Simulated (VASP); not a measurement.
Wanted: the native input for a VASP 6.6.1 run.

```
Task                   : single point
Functional             : LDA
Potentials or basis    : VASP PAW LDA potentials, release 64 (Sn, Se, S)
Cutoff                 : 900 eV
k mesh                 : 12 × 12 × 6
Occupations            : gaussian, width 0.05 eV
Spin                   : no spin polarisation
Further INCAR settings : ADDGRID = False; ALGO = Normal; EDIFF = 1e-08
```

The structure of SnSeS lies in POSCAR:

```
SnSeS
1.0
    3.7602027100      0.0000000000      0.0000000000
   -1.8801013550      3.2564310702      0.0000000000
    0.0000000000      0.0000000000      6.3640250100
Sn Se S
1 1 1
Direct
    0.3333333333      0.6666666667      0.0076460600
    0.0000000000      0.0000000000      0.7577104000
    0.6666666667      0.3333333333      0.2346445400
```

The cell comes from a database or a generator and needn't be the stable form of this composition.

One way to write it, as run:

INCAR

```
ADDGRID  = F            
ALGO     = Normal         # electronic algorithm
EDIFF    = 1E-8           # SCF threshold, eV
ENCUT    = 900            # plane-wave cutoff, eV
GGA      = CA             # functional
ISIF     = 2              # what is computed and relaxed
ISMEAR   = 0              # smearing method
LASPH    = T              # aspherical terms in the spheres
LCHARG   = F              # write CHGCAR
LREAL    = F              # projectors in reciprocal space
LWAVE    = F              # write WAVECAR
NELM     = 100            # most SCF steps
PREC     = Accurate       # precision mode
SIGMA    = 0.05           # smearing width, eV
```

KPOINTS

```
k-points
0
Gamma
  12 12 6
```

Potentials or basis: VASP PAW LDA potentials, release 64 (Sn, Se, S).

The run is started by

```console
$ cat potpaw_LDA.64/Sn/POTCAR potpaw_LDA.64/Se/POTCAR potpaw_LDA.64/S/POTCAR > POTCAR
$ mpirun -np 1 vasp_std > vasp.out
```

Results of the run:

- Pressure: -2.3 GPa
- Largest force: 0.066 eV/Å
- Band gap on the k mesh: 0.84 eV, indirect (least direct gap 1.22 eV)

Caveat: spin-orbit coupling is left out, which moves the levels of the heavy elements.

Run time: 2.5 min on 1 thread of Intel(R) Xeon(R) 6975P-C (Granite Rapids), with other jobs on the host, peak memory 0.46 GiB.
